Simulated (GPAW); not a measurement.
A run of GPAW 26.7.0 is set up as follows.

Contents of run.py:

```python
from ase.calculators.mixing import SumCalculator
from ase.filters import FrechetCellFilter
from ase.io import read, write
from ase.optimize import LBFGS
from dftd4.ase import DFTD4
from gpaw import GPAW, PW

atoms = read('HgTe.xyz')

calc = GPAW(mode=PW(600),
            xc='RPBE',
            kpts={'size': (7, 7, 7), 'gamma': True},
            occupations={'name': 'fermi-dirac', 'width': 0.05},
            nbands=18,
            convergence={'density': 1e-05, 'energy': 1e-05},
            maxiter=150,
            txt='gpaw.txt')
atoms.calc = SumCalculator([calc, DFTD4(method='rpbe')])
opt = LBFGS(FrechetCellFilter(atoms), trajectory='relax.traj', logfile='-')
done = opt.run(fmax=0.02, steps=100)
calc.write('gs.gpw')
write('result.traj', atoms)
print('Converged:', done)
print('Cell:', atoms.cell.cellpar().round(4))
print('Volume:', round(atoms.get_volume(), 4))
print(atoms.get_scaled_positions().round(5))
```

Contents of HgTe.xyz:

```xyz
2
Lattice="-3.0456030000 3.0456030000 1.5594100000 3.0456030000 -3.0456030000 1.5594100000 3.0456030000 3.0456030000 -1.5594100000" Properties=species:S:1:pos:R:3 pbc="T T T"
Hg     0.0000000000      3.0456030000      0.7797050000
Te     0.0000000000      0.0000000000      0.0000000000
```

Potentials or basis: the program's PAW data sets (release 1.2.1) made for this functional, pw.

The run is started by

```sh
$ OMP_NUM_THREADS=1 python run.py
```

Task: Predict the band gap on the k mesh.

Result: None (metal or under the smearing width).

Task: Predict the relaxed cell.

Result: a = 4.497 Å, b = 4.497 Å, c = 4.497 Å, α = 96.31°, β = 96.31°, γ = 141.29°.

Task: Estimate the relaxed volume.

Result: 26.84 Å³/atom.

Task: Predict the space group after relaxing (to 0.05 Å).

Result: I-4m2 (No. 119).

The path:
```
step  energy change (eV)  largest force (eV/Å)  pressure (GPa)  volume (Å³)
   1              0.0000                0.0000           -3.34        57.86
   2             -0.0178                0.0001           -2.88        57.11
   3             -0.0590                0.0000            1.13        52.71
   4             -0.0622                0.0000           -0.11        53.80
   5             -0.0624                0.0000            0.06        53.64
   6             -0.0625                0.0000            0.08        53.63
   7             -0.0626                0.0000            0.06        53.67
```

Caveat: the real-space grid changes only in steps as the cell moves; pairwise dispersion overbinds metals, which lowers pressure and volume; the program warned that so skewed a cell can give wrong results. Spin-orbit coupling is left out, which matters for the levels of Hg, Te.

Timing: the RPBE+D4 cell relaxation behind this (2 atoms in its input) took 9.1 min of wall time on one thread of Intel Xeon Platinum 8488C (Sapphire Rapids). The host was shared, so the time is rough.
